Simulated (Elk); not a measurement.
# Mg in Elk: convergence with nempty

Mg:

```
Mg
1.0
    -1.77276    1.77276    1.77276
     1.77276   -1.77276    1.77276
     1.77276    1.77276   -1.77276
Mg
1
Direct
  0.00000 0.00000 0.00000
```

This isn't the form of Mg at room conditions, which is hcp.

- Program: Elk 11.2.3 (patched build)
- Task: convergence study
- Functional: PBEsol
- Potentials or basis: APW+lo
- rgkmax: 8
- k mesh: 11 × 11 × 11
- Occupations: fermi-dirac, width 0.05 eV
- Spin: no spin polarisation

These are the settings of the first run; the series varies nempty, with any setting tied to it.

Hardware: 4 threads of Arm Neoverse V1, with other jobs on the host.

| nempty | energy less the tightest run, at zero smearing (meV/atom) | SCF cycles | CPU time (s) | peak memory (GiB) |
| --- | --- | --- | --- | --- |
| 1 | 0.00 | 13 | 8.1 | 0.06 |
| 2 | 0.00 | 13 | 8.2 | 0.06 |
| 4 | 0.00 | 13 | 8.4 | 0.06 |
| 8 | 0.00 | 13 | 8.5 | 0.06 |
| 12 | 0.00 | 13 | 8.8 | 0.06 |
| 20 | 0.00 | 13 | 9.3 | 0.07 |
| 30 | 0.00 | 13 | 9.7 | 0.07 |
| 40 | 0.00 | 13 | 10 | 0.07 |

Against the tightest run, the energy stays within 1 meV/atom from 1 on. The tightest run that finished is the yardstick and may itself not be fully converged.
